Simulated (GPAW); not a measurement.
Here is a GPAW 26.7.0 calculation.

Contents of run.py:

```python
from ase import Atoms
from ase.eos import EquationOfState
from ase.io import Trajectory
from ase.units import GPa
from ase.parallel import parprint
from gpaw import GPAW, PW

atoms = Atoms(['Au', 'In', 'In'],
              cell=[[0.0, 3.251, 3.251],
                    [3.251, 0.0, 3.251],
                    [3.251, 3.251, 0.0]],
              scaled_positions=[[0.0, 0.0, 0.0],
                                [0.75, 0.75, 0.75],
                                [0.25, 0.25, 0.25]],
              pbc=True)

traj = Trajectory('eos.traj', 'w')
volumes, energies = [], []
for x in [0.94, 0.96, 0.98, 1.0, 1.02, 1.04, 1.06]:
    a = atoms.copy()
    a.set_cell(atoms.cell * x**(1 / 3), scale_atoms=True)
    calc = GPAW(mode=PW(600),
                xc='MGGA_X_R2SCAN+MGGA_C_R2SCAN',
                kpts={'size': (7, 7, 7), 'gamma': True},
                occupations={'name': 'fermi-dirac', 'width': 0.05},
                nbands=32,
                convergence={'density': 1e-05, 'energy': 1e-05},
                maxiter=150,
                txt=f'eos-{x:.2f}.txt')
    a.calc = calc
    energies.append(a.get_potential_energy(force_consistent=True))
    volumes.append(a.get_volume())
    p = -a.get_stress()[:3].mean() / GPa
    calc.write(f'eos-{x:.2f}.gpw')
    traj.write(a)
    parprint(f'{x:.2f} {volumes[-1]:10.4f} A^3 {energies[-1]:14.6f} eV {p:9.3f} GPa', flush=True)

v0, e0, B = EquationOfState(volumes, energies, eos='birchmurnaghan').fit()
parprint(f'V0 = {v0:.4f} A^3, E0 = {e0:.6f} eV, B0 = {B / GPa:.2f} GPa')
```

Potentials or basis: GPAW PAW data sets (gpaw-data 1.2.1), pw.

The run is started by

```bash
$ OMP_NUM_THREADS=1 mpirun -n 4 gpaw python run.py
```

(1) Estimate the equilibrium volume.

(2) Estimate the bulk modulus.

## Answers

(1) 23.75 Å³/atom (rough: see the caveat).

(2) 64 GPa (rough).

Caveat: with these Cu and Au data sets, volumes or pressures lay over 1.5 % or 2 GPa off other programs in two to four cells of ten; the PAW data sets were made with another functional, which shifts forces and pressure a little.

Time and hardware: a run of the r2SCAN equation of state behind this (3 atoms in its input) took 2 min (wall time) on 4 MPI ranks of Intel Xeon 6975P-C (Granite Rapids). The host was shared, so the time is rough.
